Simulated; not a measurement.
## LaSi₂Ir₂: reading a single point

```
Si Ir La
1.0
    -2.05137    2.05137    5.13494
     2.05137   -2.05137    5.13494
     2.05137    2.05137   -5.13494
Si Ir La
2 2 1
Direct
  0.37300 0.37300 0.00000
  0.62700 0.62700 0.00000
  0.75000 0.25000 0.50000
  0.25000 0.75000 0.50000
  0.00000 0.00000 0.00000
```

Method: PBE, spin-orbit coupling; PAW, plane waves to 420 eV, 6×6×8 Γ-centred mesh, fermi-dirac occupations (width 0.1 eV), atoms fixed.

The state carries no moments; the state need not be the lowest.

Q: What happens at the Fermi level?

A: It is a metal, with about 2 states/eV a cell as the mean within 0.25 eV of the Fermi level, mostly Ir d (31 %), La d (30 %) and Si p (20 %).

Q: Where is the largest force?

A: The largest is on Si1 (and as large on other atoms): 0.26 eV/Å, components (0.00, 0.00, 0.26). It makes 121° with the line to a nearest neighbour, Ir3 at 2.41 Å.

Q: Is it stable against the elements?

A: -1.01 eV an atom against the elements' usual phases (free molecules for gases, crystals otherwise, with no correction for O₂ or N₂), so it is bound against them; other compounds may still compete. Relaxing would lower it.

Q: Is the cell too large or too small?

A: The pressure is 4.9 GPa (compression positive), so with the atoms held at these fractions the cell would first expand.

Q: Which element gives electrons and which takes them?

A: Bader charges in e: La +1.47, Si +0.63, Ir -1.36. In the mean La gives up most and Ir takes most.

Origin: a database entry at a rescaled volume. Caveats: the SCF threshold is loose for a stress; f levels without a U or exact exchange are poorly placed.

Run time: the run behind this (5 atoms in its input) took 3.8 min of wall time on 2 threads (processor not recorded). The program was a development build.
